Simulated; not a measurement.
## HgSe: single point with PBE

The system is HgSe.

```
CELL_PARAMETERS angstrom
0.00000 2.90461 2.90461
2.90461 0.00000 2.90461
2.90461 2.90461 0.00000
ATOMIC_POSITIONS crystal
Hg 0.00000 0.00000 0.00000
Se 0.50000 0.50000 0.50000
```

Measurements of this composition are mostly on another form, of space group No. 216.

* Program: an electronic-structure code
* Task: single point
* Functional: PBE
* Potentials or basis: built-in PAW
* Cutoff: 420 eV (not typed: the program's choice for these potentials)
* k mesh: 8 × 8 × 8
* Occupations: gaussian, width 0.012 eV
* Spin: no spin polarisation

The pressure is -0.4 GPa and the band gap on the k mesh is none (metal or under the smearing width).

Levels at points of the mesh, in eV from the Fermi level:
```csv
k point,band 15,band 16,band 17,band 18,band 19,band 20,band 21,band 22
"(0.00, 0.00, 0.00)",-6.38,-1.48,-1.05,-1.05,-1.05,9.11,9.11,9.11
"(0.00, 0.00, -0.50)",-6.14,-5.12,0.09,0.09,2.78,4.24,5.07,5.07
"(0.00, -0.50, -0.50)",-5.62,-4.23,-2.35,-2.35,-2.18,6.10,9.08,9.86
```

Run time: 1.6 s on 2 threads of Arm Neoverse V1, with other jobs on the host, peak memory 0.33 GiB.

Spin-orbit coupling is left out, which matters for the levels of Hg.
